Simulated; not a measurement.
**HfO2: the effect of functional**

HfO2:

```xyz
3
Lattice="0.0000 2.5575 2.5575 2.5575 0.0000 2.5575 2.5575 2.5575 0.0000" Properties=species:S:1:pos:R:3 pbc="T T T"
Hf    0.0000    0.0000    0.0000
O     3.8363    3.8363    3.8363
O     1.2788    1.2788    1.2788
```

Measurements of this composition are mostly on another form, of space group No. 14.

Alike in all runs:

```yaml
Program: an electronic-structure code
Task: band structure
Potentials_or_basis: all-electron LAPW, scalar-relativistic
Cutoff: 343 eV (chosen from the basis error)
Basis_error_allowed: 0.002 eV/atom
k_mesh: 9 × 9 × 9
Occupations: fermi-dirac, width 0.05 eV
Spin: no spin polarisation
```

| functional | gap on the mesh (eV) | pressure (GPa) |
| --- | --- | --- |
| PBEsol | 3.69 | -10.2 |
| LDA | ? | ? |
| r2SCAN | 4.31 | -8.5 |

**Question.** What does the run with functional LDA give?

**Answer.** gap on the mesh 3.61 eV; pressure -16.5 GPa.

Caveats: spin-orbit coupling is left out, which moves the levels of the heavy elements; the mesh misses the band edges, which the band path finds closer together.

Wall-clock times with 3 atoms in the input: LDA band structure, 11 s; PBEsol band structure, 11 s; r2SCAN band structure, 16 s. They ran on 2 threads of AMD EPYC 7R43 (Zen 3). Each time covers all that its run computed. The hosts were shared, and the program was a development build.
